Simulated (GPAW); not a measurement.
**MgAl2C2 in GPAW: convergence with bands over the usual count**

Input of the first run (bands over the usual count 0.72); the others differ in this setting and in those tied to it:

The input run.py:

```python
from ase import Atoms
from ase.dft.bandgap import bandgap
from ase.io import write
from ase.units import GPa
from gpaw import GPAW, PW

atoms = Atoms(['Al', 'Al', 'Mg', 'C', 'C'],
              cell=[[3.377, 0.0, 0.0],
                    [-1.6885, 2.9245677886, 0.0],
                    [0.0, 0.0, 5.817]],
              scaled_positions=[[0.6666666667, 0.3333333333, 0.6227],
                                [0.3333333333, 0.6666666667, 0.3773],
                                [0.0, 0.0, 0.0],
                                [0.6666666667, 0.3333333333, 0.2654],
                                [0.3333333333, 0.6666666667, 0.7346]],
              pbc=True)

calc = GPAW(mode=PW(800),
            xc='LDA',
            kpts={'size': (6, 6, 3), 'gamma': True},
            occupations={'name': 'fermi-dirac', 'width': 0.05},
            nbands=18,
            convergence={'density': 1e-05, 'energy': 1e-05},
            maxiter=100,
            txt='gpaw.txt')
atoms.calc = calc
energy = atoms.get_potential_energy()
forces = atoms.get_forces()
stress = atoms.get_stress()
calc.write('gs.gpw')
write('result.traj', atoms)
print(f'Energy: {energy:.6f} eV')
print('Forces (eV/A):')
print(forces.round(4))
print('Stress (GPa):', (stress / GPa).round(3))
print('Fermi level:', round(calc.get_fermi_level(), 4), 'eV')
print(f'Gap: {bandgap(calc)[0]:.4f} eV, direct: {bandgap(calc, direct=True)[0]:.4f} eV')
```

Potentials or basis: the program's PAW data sets (release 1.2.1) made for this functional, pw.

Launch:

```bash
$ OMP_NUM_THREADS=1 python run.py
```

Hardware: 1 thread of AMD EPYC 7R43 64-Core Processor (Zen 3), with other jobs on the host.

| bands over the usual count | energy less the tightest run, at zero smearing (meV/atom) | SCF cycles | CPU time (s) | peak memory (GiB) |
| --- | --- | --- | --- | --- |
| 0.72 | 0.00 | 10 | 22 | 0.18 |
| 0.8 | 0.00 | 10 | 22 | 0.19 |
| 0.9 | 0.00 | 10 | 21 | 0.19 |
| 1 | 0.00 | 10 | 25 | 0.19 |
| 1.3 | 0.00 | 10 | 36 | 0.2 |
| 1.7 | 0.00 | 10 | 39 | 0.21 |
| 2.5 | 0.00 | 10 | 51 | 0.23 |

Against the tightest run, the energy stays within 1 meV/atom from 0.72 on. The tightest run that finished is the yardstick and may itself not be fully converged.

Caveat, for the tightest run too: the k mesh is coarse; an odd mesh through Γ misses points on the zone boundary, where band edges often lie; forces of over 1 eV/Å show positions far from the minimum, so gaps and moduli don't describe the material at rest.
